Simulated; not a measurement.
# C (diamond): relaxing cell and atoms and phonons

The task, for C (diamond): 2 runs in a chain (relaxing cell and atoms and phonons).

Program: an electronic-structure code. Level of theory: DFT r2SCAN, scalar-relativistic, plane waves, PAW. These are calculated values, not measurements.

**What was measured.**

“Orientation Dependence of Cathodoluminescence and Photoluminescence Spectroscopy of Defects in Chemical-Vapor-Deposited Diamond Microcrystal”, 2020, pmc:7730111 reports, for a bulk crystal of C at 300 K: Raman line 1330.6 cm⁻¹.

From “Characterization of the Materials Synthesized by High Pressure-High Temperature Treatment of a Polymer Derived t-BC2N Ceramic”, 2011, pmc:5448883, for a powder of C: lattice constant a 3.567 Å.

The results are compared with them further down.

**1. The structure to begin with**

Symmetry: Fd-3m, No. 227, cubic system. Conventional cell: a = 3.570 Å, b = 3.570 Å, c = 3.570 Å, α = 90.00°, β = 90.00°, γ = 90.00°. C (site symmetry -43m) has 4 C at 1.55 Å as nearest neighbours.

Coordinates:

```
C
1.0
     0.00000    1.78500    1.78500
     1.78500    0.00000    1.78500
     1.78500    1.78500    0.00000
C
2
Direct
  0.00000 0.00000 0.00000
  0.25000 0.25000 0.25000
```

**2. Relaxing cell and atoms: C (diamond), no spin**

Contents of input.yaml:

```yaml
crystal:
  lattice:
    - [0.0, 1.785, 1.785]
    - [1.785, 0.0, 1.785]
    - [1.785, 1.785, 0.0]
  atoms:
    - { symbol: C, position: [0.0, 0.0, 0.0] }
    - { symbol: C, position: [0.25, 0.25, 0.25] }
scf:
  occupations: { method: fixed }
output:
  forces: true
  stress: true
  eigenvalues: true
  write_density: true
  write_potential: true
  elf: true
  volumetric_format: npy
hamiltonian:
  xc: r2scan
kpoints:
  mp_grid: { grid: [10, 10, 10] }
basis:
  ecutwfc: 560
relax:
  f_tol: 0.002
  max_steps: 60
  cell: { stress_tol: 0.02 }
```

Command:

```console
$ dft run input.yaml --threads 4 --pin off --max-ram 8192MiB --backend cpu --events-out ev --progress --plain --runs-dir out
```

Standard output:

```text
Warning: RAYON_NUM_THREADS=4 ignored (pool sized by the plan → 4); use --threads N
Engine: dft, x86_64-unknown-linux-gnu
Pseudopotentials: kind: paw
Pseudopotential: C, paw, valence charge 4, recommended cutoff 500 eV (meta_gga), C.paw
Functional definition: r2SCAN
  parameter k0 = 0.174
  parameter k1 = 0.065
  parameter a1 = 4.9479
  exchange = r2scan_x(k0 = k0, k1 = k1, a1 = a1)
  correlation = r2scan_c
Crystal: 2 atoms, lattice volume = 11.375 Å³
Basis set: ecut = 560 eV, 331 PW (Γ), exchange–correlation on 80×80×80 points (64 copies of the dense FFT grid, shifted against one another)
Bands: 8, of which v1, the nominal top of the filled ones, is band 4 counted from 1 (3 counted from 0)
Symmetry: 48 space group operations
Space group: Fd-3m (ITA 227), of the structure as read, at distance tolerance 2.2e-5 Å
k-points: 47 of 1000
Non-local potential: C, projectors of the file, l = 0: 2, l = 1: 2, l = 2: 1
PAW form: soft (Blöchl's): semilocal exchange-correlation on the pseudo side does not see the compensation charge
PAW frozen core: C, regenerated for the run's functional (the file was generated under x = pbe(κ = 0.804, μ = 0.2195149727645171), c = pbe(β = 0.06672455060314922))
PAW one-centre angular grid: C, 302 points (default); XC on 239 of its mesh's 2573 points in the sphere
Initial density: superposition of atomic densities (neutral atoms: chi_scale 0, normalization atom), corrected by the library's trained network
Initial wavefunctions: pseudopotential atomic-orbital guess
Functional: x = r2scan, c = r2scan; τ floored in thin density (d = 2e-4 eV/Å³)
SCF iter   1: F=—  HF=-503.056157 eV  |F-HF|=—  |Δ(HF+E_count)|=         —  Δρ=8.99e-3  dr2=2.45e-3  dr2_τ=3.78e-1  ethr=1.77e-3  ⟨swp⟩=4.1  Hψ=2271  notcnv=0  defer=65
preconditioner: auto → none  [insulator: Δε(μ)=4.328 eV  Ē_g=20.743 eV  n_scr=0 (ndim 8)  ℏωp=31.1 eV  f_vac=0.000  ε∞_Penn≈3.3]
SCF iter   2: F=—  HF=-503.111597 eV  |F-HF|=—  |Δ(HF+E_count)|=   5.54e-2  Δρ=5.63e-3  dr2=9.88e-4  dr2_τ=5.79e-5  ethr=3.06e-5  ⟨swp⟩=2.7  Hψ=1079  notcnv=0  defer=89
SCF iter   3: F=—  HF=-503.111613 eV  |F-HF|=—  |Δ(HF+E_count)|=   1.51e-5  Δρ=1.87e-3  dr2=1.19e-4  dr2_τ=1.75e-5  ethr=1.24e-5  ⟨swp⟩=3.0  Hψ=633  notcnv=0  defer=91
SCF iter   4: F=—  HF=-503.111645 eV  |F-HF|=—  |Δ(HF+E_count)|=   3.26e-5  Δρ=3.92e-4  dr2=5.21e-6  dr2_τ=3.25e-7  ethr=1.49e-6  ⟨swp⟩=1.9  Hψ=474  notcnv=0  defer=7
SCF iter   5: F=—  HF=-503.111648 eV  |F-HF|=—  |Δ(HF+E_count)|=   2.97e-6  Δρ=9.72e-5  dr2=3.25e-7  dr2_τ=3.58e-8  ethr=6.51e-8  ⟨swp⟩=1.3  Hψ=413  notcnv=0
SCF iter   6: F=-503.111648 eV  HF=-503.111648 eV  |F-HF|=1.16e-9  |Δ(HF+E_count)|=   1.84e-7  Δρ=6.69e-6  dr2=1.48e-9  dr2_τ=2.15e-10  ethr=1.25e-9  ⟨swp⟩=8.6  Hψ=2523  notcnv=0
SCF 1 converged in 6 iterations: F = -503.111648 eV  dr2 = 1.48e-9
relax step   1: F+E_penalty+E_count = -503.11164831 eV  Δ(F+E_penalty+E_count) = +0.000e0 eV  max|allowed force component| = 7.401e-17 eV/Å  Δτ_max = 0.0000 Å  P = -3.684 GPa  Ω = 11.375 Å³  (6 SCF iters, dr2 threshold 1.00e-7 eV, accepted)
Crystal: 2 atoms, lattice volume = 11.317 Å³
Initial density: handed on by an earlier stage of this run
Initial wavefunctions: those handed on with the density
iter 1 solved again at ethr=1.92e-6 eV; its pass at ethr=3.10e-3 eV (dr2=1.53e-4 eV) is discarded
SCF iter   1: F=—  HF=-503.112518 eV  |F-HF|=—  |Δ(HF+E_count)|=         —  Δρ=1.22e-3  dr2=1.48e-4  dr2_τ=1.63e-4  ethr=1.92e-6  ⟨swp⟩=1.0  Hψ=2521  notcnv=0  defer=3
preconditioner: auto → none  [insulator: Δε(μ)=4.403 eV  Ē_g=20.784 eV  n_scr=0 (ndim 8)  ℏωp=31.2 eV  f_vac=0.000  ε∞_Penn≈3.3]
SCF iter   2: F=—  HF=-503.112623 eV  |F-HF|=—  |Δ(HF+E_count)|=   1.06e-4  Δρ=5.19e-4  dr2=2.70e-5  dr2_τ=9.32e-7  ethr=1.85e-6  ⟨swp⟩=3.0  Hψ=627  notcnv=0  defer=91
SCF iter   3: F=-503.112620 eV  HF=-503.112620 eV  |F-HF|=1.03e-8  |Δ(HF+E_count)|=   3.65e-6  Δρ=3.77e-5  dr2=7.94e-8  dr2_τ=1.04e-8  ethr=2.50e-9  ⟨swp⟩=8.8  Hψ=2958  notcnv=0
SCF 2 converged in 3 iterations: F = -503.112620 eV  dr2 = 7.94e-8
relax step   2: F+E_penalty+E_count = -503.11261964 eV  Δ(F+E_penalty+E_count) = -9.713e-4 eV  max|allowed force component| = 1.388e-16 eV/Å  Δτ_max = 0.0000 Å  P = -1.435 GPa  Ω = 11.317 Å³  energy of the carried Pulay correction = +4.624e-5 eV  (3 SCF iters, dr2 threshold 2.00e-7 eV, accepted)
Crystal: 2 atoms, lattice volume = 11.281 Å³
iter 1 solved again at ethr=7.32e-7 eV; its pass at ethr=3.10e-3 eV (dr2=5.85e-5 eV) is discarded
SCF iter   1: F=—  HF=-503.112770 eV  |F-HF|=—  |Δ(HF+E_count)|=         —  Δρ=7.53e-4  dr2=5.64e-5  dr2_τ=6.59e-5  ethr=7.32e-7  ⟨swp⟩=1.0  Hψ=2519  notcnv=0
preconditioner: auto → none  [insulator: Δε(μ)=4.409 eV  Ē_g=20.833 eV  n_scr=0 (ndim 8)  ℏωp=31.3 eV  f_vac=0.000  ε∞_Penn≈3.3]
SCF iter   2: F=—  HF=-503.112814 eV  |F-HF|=—  |Δ(HF+E_count)|=   4.41e-5  Δρ=3.23e-4  dr2=1.05e-5  dr2_τ=3.63e-7  ethr=7.04e-7  ⟨swp⟩=2.1  Hψ=542  notcnv=0  defer=30
SCF iter   3: F=-503.112813 eV  HF=-503.112813 eV  |F-HF|=3.94e-9  |Δ(HF+E_count)|=   1.14e-6  Δρ=2.49e-5  dr2=3.43e-8  dr2_τ=4.38e-9  ethr=2.50e-9  ⟨swp⟩=8.6  Hψ=2854  notcnv=0
SCF 3 converged in 3 iterations: F = -503.112813 eV  dr2 = 3.43e-8
relax step   3: F+E_penalty+E_count = -503.11281288 eV  Δ(F+E_penalty+E_count) = -1.932e-4 eV  max|allowed force component| = 1.850e-16 eV/Å  Δτ_max = 0.0000 Å  P = +0.011 GPa  Ω = 11.281 Å³  energy of the carried Pulay correction = +7.570e-5 eV  (3 SCF iters, dr2 threshold 2.00e-7 eV, accepted)
Initial wavefunctions: pseudopotential atomic-orbital guess (no wavefunctions were taken with the density)
iter 1 solved again at ethr=1.34e-8 eV; its pass at ethr=3.10e-3 eV (dr2=1.07e-6 eV) is discarded
SCF iter   1: F=—  HF=-503.112742 eV  |F-HF|=—  |Δ(HF+E_count)|=         —  Δρ=3.15e-5  dr2=3.42e-8  dr2_τ=3.53e-8  ethr=1.34e-8  ⟨swp⟩=2.6  Hψ=3340  notcnv=0  defer=74
preconditioner: auto → none  [insulator: Δε(μ)=4.407 eV  Ē_g=20.832 eV  n_scr=0 (ndim 8)  ℏωp=31.3 eV  f_vac=0.000  ε∞_Penn≈3.3]
SCF iter   2: F=—  HF=-503.112742 eV  |F-HF|=—  |Δ(HF+E_count)|=   2.35e-8  Δρ=1.49e-5  dr2=6.22e-9  dr2_τ=1.45e-9  ethr=4.28e-10  ⟨swp⟩=1.6  Hψ=454  notcnv=0  defer=74
SCF iter   3: F=—  HF=-503.112742 eV  |F-HF|=—  |Δ(HF+E_count)|=   9.70e-9  Δρ=1.47e-6  dr2=3.25e-11  dr2_τ=2.07e-11  ethr=7.78e-11  ⟨swp⟩=2.4  Hψ=574  notcnv=0  defer=75
SCF iter   4: F=-503.112742 eV  HF=-503.112742 eV  |F-HF|=3.41e-13  |Δ(HF+E_count)|=  1.51e-10  Δρ=7.78e-8  dr2=5.37e-13  dr2_τ=4.10e-14  ethr=1.00e-12  ⟨swp⟩=8.3  Hψ=2093  notcnv=0
SCF 4 converged in 4 iterations: F = -503.112742 eV  dr2 = 5.37e-13
relax step   4: F+E_penalty+E_count = -503.11274188 eV  Δ(F+E_penalty+E_count) = +7.100e-5 eV  max|allowed force component| = 2.220e-16 eV/Å  Δτ_max = 0.0000 Å  P = +0.014 GPa  Ω = 11.281 Å³  stress off target by 1.41e-2 GPa  SCF on the basis re-selected at this cell (its energy is not comparable with the rows above)  (4 SCF iters)
basis re-selected at this cell: Δ(F+E_penalty+E_count) = +7.100e-5 eV, ΔP = +0.003 GPa vs the last step (what re-selecting the basis moved, of the pressure what is left beyond the Pulay correction that the steps carried, after the strain that the cell walked since its last selection, with what the two solves' SCF thresholds leave and, on support functions, any second-order correction that the steps lacked; it is no measure of the basis error at this ecutwfc). This SCF's stress stands 1.41e-2 GPa from its target on what of the cell is left free (relax.cell.stress_tol is 2.00e-2 GPa) and its largest allowed force component is 2.22e-16 eV/Å (relax.f_tol is 2.00e-3 eV/Å): within both
SCF converged after 4 iterations
Free energy (F): -503.112742 eV
Harris-Foulkes:  -503.112742 eV  (|F-HF|=3.41e-13)
Internal energy: -503.112742 eV  (E = F + TS)
E sigma→0 (E₀):  -503.112742 eV
Fermi energy:    13.389472 eV
--- Per-component energies (eV) ---
  E_band       = 30.790159
  E_kinetic    = 184.553721
  E_local      = -120.738491  (includes V_loc(G=0)·N_el)
  E_nonlocal   = 52.559553
  E_hartree    = 26.604010
  E_xc         = -95.971183
  E_vxc        = -132.624056  (∫ρ·V_xc dr)
  E_paw        = -201.461082  (= ΣΔE_a)
  E_vpaw       = -13.167655  (= ΣTr[D̂ρ^β])
  E_aug_tail   = 0.000004  (compensation charges beyond the density's cutoff)
  E_vtau       = 6.999070  (kinetic-family band-sum trace: ∫τ·v_τ [+ j·A + Jᵃ·Aᵃ] dr)
  E_ewald      = -348.609727
  E_core_change = -0.049547  (= ΣΔE_core)
  E_smearing   = -0.000000  (= −TS)
  E_closure    = -0.000000  (closes the sum)
  Σ components = -503.112742   (vs F -503.112742, Δ=0.00e0)
--- Forces (eV/Å), atoms counted from 1 ---
  atom   1  C      0.00000000     0.00000000    -0.00000000
  atom   2  C     -0.00000000    -0.00000000     0.00000000
  max |Σ_I F_I| component: 4.16e-17 eV/Å
--- Stress (GPa, compression-positive) ---
        0.014058      -0.000000      -0.000000
       -0.000000       0.014058      -0.000000
       -0.000000      -0.000000       0.014058
  P = ⅓ Tr σ = 0.0141 GPa (0.141 kbar)
--- Band table (eV; the first three rows and the last of 47) ---
  k-point 0: bands = ["-9.3607", "13.3895", "13.3895", "13.3895", "19.2851", "19.2851", "19.2851", "27.2955"]
  k-point 1: bands = ["-9.0707", "11.5929", "12.9124", "12.9124", "19.9128", "19.9128", "20.2935", "27.5871"]
  k-point 2: bands = ["-8.2063", "8.1831", "11.9780", "11.9780", "21.1204", "21.1204", "21.5386", "28.3962"]
  k-point 46: bands = ["0.4642", "0.4642", "4.8429", "4.8429", "23.3212", "23.3212", "27.6918", "27.6918"]
--- Relaxed structure (3 steps of the walk, 3 accepted, 1 SCFs on fresh bases) ---
  F+E_penalty+E_count = -503.11274188 eV   max|allowed force component| = 2.220e-16 eV/Å   (the final SCF, on the basis selected at the relaxed cell)
  cell:  # Å, volume = 11.2805 Å³
    - [-1.4888040158616803e-34, 1.7800531909831045, 1.7800531909831045]
    - [1.7800531909831045, -8.518825117497319e-35, 1.7800531909831045]
    - [1.7800531909831045, 1.7800531909831045, -3.184607520559744e-35]
  atoms:
    - { symbol: C, position: [3.034553483803418e-35, 1.1239086977049696e-35, -2.4725991349509334e-35] }
    - { symbol: C, position: [0.25, 0.25, 0.25] }
```

It took 1.6 s on 4 threads of Intel Xeon Platinum 8375C at 2.90GHz (Ice Lake), shared host; peak memory 0.35 GiB.

The steps of the relaxation:

| step | energy from step 1 (eV/cell) | largest force component (eV/Å) | pressure (GPa) | volume (Å³) |
| --- | --- | --- | --- | --- |
| 1 | 0.0000 | 0.0000 | -3.68 | 11.37 |
| 2 | -0.0010 | 0.0000 | -1.43 | 11.32 |
| 3 | -0.0012 | 0.0000 | 0.01 | 11.28 |
| 4 | -0.0011 | 0.0000 | 0.01 | 11.28 |

Step 1 is the start. Step 4 repeats the geometry before it on a plane-wave basis chosen anew for that cell, so its energy need not be comparable with the rows above.

Lengths and angles in the start's conventional setting:

|  | before | after | change |
| --- | --- | --- | --- |
| a (Å) | 3.570 | 3.560 | -0.3 % |
| b (Å) | 3.570 | 3.560 | -0.3 % |
| c (Å) | 3.570 | 3.560 | -0.3 % |
| volume (Å³/atom) | 5.69 | 5.64 | -0.8 % |
| shortest distance (Å) | 1.546 | 1.542 | -0.3 % |
| space group (0.01 Å) | Fd-3m | Fd-3m | same |

The run keeps the 48 symmetry operations of the start, so it could not have lowered the symmetry.

Axes a, b and c in the maps are those of this run's conventional cell (a, b, c = 3.560, 3.560, 3.560 Å).

Density in a lattice plane of the grid's cell (edges 3.56 and 3.56 Å, at 0.000 of the third edge), which holds C.

Ten even steps from '0' (0.09 e/Å³) to '9' (1.76 e/Å³):
```
999864210000000001246899
998754211000000011245789
776543221100000112234567
444433222111111122233444
222222222222222222222222
111122233444444433222111
000112234567776543221100
000011245789998754211000
000001246899999864210000
000001246899999864210000
000001246899999864210000
000011245789998754211000
000112234567776543221100
111122233444444433222111
222222222222222222222222
444433222111111122233444
776543221100000112234567
998754211000000011245789
999864210000000001246899
999864210000000001246899
```
Columns run along the first of these edges and rows up along the second, over one cell in 24 and 20 even steps from the bottom left corner. Atoms in the plane (fractional): C at (0.00, 0.00), C at (0.50, 0.50).

ELF in the same plane.

Ten even steps from '0' (0.01) to '9' (0.75):
```
024798642100000124689742
467998742100000124789976
789998753221112235789998
888987655443334455678988
666776667766666776667766
334455678988888987655443
112235789998789998753221
000124789976467998742100
000124689742025798642100
000014688630003688641000
000124689742024798642100
000124789976467998742100
112235789998789998753221
334455678988888987655443
666776667766666776667766
888987655443334455678988
789998753221112235789998
467998742100000124789976
025798642100000124689742
003688641000000014688630
```
Columns run along the first of these edges and rows up along the second, over one cell in 24 and 20 even steps from the bottom left corner. Atoms in the plane (fractional): C at (0.00, 0.00), C at (0.50, 0.50).

Both are smooth fields of the valence electrons: close to the nuclei they are not physical.

Outside the cores ELF peaks at 0.94 on the C–C line, 0.7 Å from C.

**3. Phonons**

It takes the final geometry of step 2.

Contents of input.yaml:

```yaml
crystal:
  lattice:
    - [0.0, 1.780053191, 1.780053191]
    - [1.780053191, 0.0, 1.780053191]
    - [1.780053191, 1.780053191, 0.0]
  atoms:
    - { symbol: C, position: [0.0, 0.0, 0.0] }
    - { symbol: C, position: [0.25, 0.25, 0.25] }
scf:
  occupations: { method: fixed }
output:
  eigenvalues: true
hamiltonian:
  xc: r2scan
kpoints:
  mp_grid: { grid: [10, 10, 10] }
basis:
  ecutwfc: 560
phonons:
  method: dfpt
  dielectric: false
  eigenvectors: true
  rigid_motions: translations
```

Command:

```console
$ dft run input.yaml --threads 4 --pin off --max-ram 8192MiB --backend cpu --events-out ev --progress --plain --runs-dir out
```

Standard output (excerpt; [...] marks lines left out):

```text
Warning: RAYON_NUM_THREADS=4 ignored (pool sized by the plan → 4); use --threads N
[...]
[... 3 set-up lines as earlier in the session ...]
[...]
Crystal: 2 atoms, lattice volume = 11.281 Å³
Basis set: ecut = 560 eV, 331 PW (Γ), exchange–correlation on 100×100×100 points (125 copies of the dense FFT grid, shifted against one another)
Bands: 8, of which v1, the nominal top of the filled ones, is band 4 counted from 1 (3 counted from 0)
[... 1 set-up line as earlier in the session ...]
k-points: 171 of 1000 (irreducible under 4 space group operations, time reversal used)
[...]
SCF iter   1: F=—  HF=-503.056440 eV  |F-HF|=—  |Δ(HF+E_count)|=         —  Δρ=8.99e-3  dr2=2.44e-3  dr2_τ=3.87e-1  ethr=1.77e-3  ⟨swp⟩=4.1  Hψ=8261  notcnv=0  defer=246
[...]
SCF converged after 7 iterations
Free energy (F): -503.112741 eV
[...]
E sigma→0 (E₀):  -503.112741 eV
Fermi energy:    13.389476 eV
[...]
--- Band table (eV; the first three rows and the last of 171) ---
  k-point 0: bands = ["-9.3607", "13.3895", "13.3895", "13.3895", "19.2851", "19.2851", "19.2851", "27.2955"]
[...]
--- Phonons (Γ-DFPT): 1 representative perturbation + reference, on 171 of 1000 k-points (Σ response iterations 5) ---
  k mesh reduced under 4 symmetry operations, with k and −k counted as one. Each operation leaves every solved perturbation unchanged. A smaller set is not considered because the functional reads the kinetic-energy density
  ASR residual: 2.872e-4 → 0.000e0 eV/Å²; symmetrization residual: 4.263e-14 eV/Å²
  ASR residual per site (eV/Å²): 2.87e-4 2.87e-4
  Γ frequencies (cm⁻¹): 0.00 0.00 0.00 1324.09 1324.09 1324.09
  non-analytic LO–TO correction: not included (Born effective charges unavailable; polar crystals: no LO–TO splitting at Γ)
```

Run time: 2.7 s. Hardware: 4 threads of Intel Xeon Platinum 8375C at 2.90GHz (Ice Lake), shared host; peak memory 0.57 GiB.

The optical modes at Γ, the three translations left out (i: imaginary):

```
cm⁻¹    THz  modes
1324  39.70      3
```

Displacements in the lowest optical mode (1324 cm⁻¹), eigenvector over the root of the mass, scaled so that the longest move is 1. It is one member of a degenerate level, so its direction within the level is arbitrary.

```
atom     x     y      z
  C1  0.00  0.00  -1.00
  C2  0.00  0.00   1.00
```

**4. Results**

```
step  volume (Å³/atom)  pressure (GPa)  energy (eV)  gap on the mesh (eV)   time
   2              5.64             0.0     -503.113                  4.41  1.6 s
```

| quantity | value |
| --- | --- |
| relaxed cell, step 2 (conventional) | a = 3.560 Å, b = 3.560 Å, c = 3.560 Å, α = 90.00°, β = 90.00°, γ = 90.00° |
| optical modes at Γ | 1324 cm⁻¹ |

In words: All optical modes at Γ are real, so no distortion that keeps the cell lowers the energy to second order; that says nothing of other wave vectors. Measured lines, each beside the nearest calculated frequency (matched by position alone): 1331 measured, 1324 calculated cm⁻¹; the first is 1330.6 cm⁻¹ (300 K; “Orientation Dependence of Cathodoluminescence and Photoluminescence Spectroscopy of Defects in Chemical-Vapor-Deposited Diamond Microcrystal”, 2020, pmc:7730111). Against the measured lattice constant a of C, 3.567 Å (powder; quoted in “Characterization of the Materials Synthesized by High Pressure-High Temperature Treatment of a Polymer Derived t-BC2N Ceramic”, 2011, pmc:5448883), the calculated 3.560 Å is off by -0.2 %. That is the cell relaxed with r2SCAN, without thermal expansion or zero-point motion.

The gaps are Kohn-Sham values of a semilocal functional, not quasiparticle or optical gaps. Such gaps usually fall short of the measured ones.
